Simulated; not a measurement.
## Sn2Ir: stable or not

It was relaxed at this level from a cell as deposited in COD.

These are results of an electronic-structure code, DFT PBE, scalar-relativistic, plane waves, PAW, not measurements. Cutoff 420 eV, Γ-centred 12×12×12 mesh (3-atom cell), Gaussian smearing of 0.10 eV, no spin polarisation.

Space group Fm-3m (No. 225). a = 6.436 Å, b = 6.436 Å, c = 6.436 Å, α = 90.00°, β = 90.00°, γ = 90.00°
```
atom  site  symmetry       x       y       z
  Sn    8c      -43m  0.2500  0.7500  0.7500
  Ir    4a      m-3m  0.0000  0.0000  0.0000
```

The zero of energy is the elements' standard structures at the same level; no fitted shifts are applied. The references include grey tin.

**Question.** These tests were run: energy against the elements; random kick, then relaxation without symmetry; phonons on a 2×2×2 q mesh. What do they show?

**Answer.**

| test | result |
| --- | --- |
| energy against the elements | −0.27 eV/atom |
| random kick, then relaxation without symmetry | returns |
| phonons on a 2×2×2 q mesh | no imaginary mode on the mesh |

It fails none of these tests. Competing phases weren't compared here.

Spin–orbit coupling, which can matter for Ir, is left out. The kick test ran on a coarse mesh. The run for the phonons used a 12×12×12 k mesh and Fermi–Dirac smearing of 0.15 eV.

Wall time of the runs, where recorded: PBE single point (2 runs, 3 atoms), 1.1 to 4.1 s each; PBE cell relaxation (2 runs, 3 atoms), 5.5 to 7.9 s each; PBE phonon run, 6.9 min. They ran on one thread of Intel Xeon 6975P-C (Granite Rapids). The times give a sense of scale, and aren't a controlled comparison. The hosts were shared with other jobs. The program was a development build.
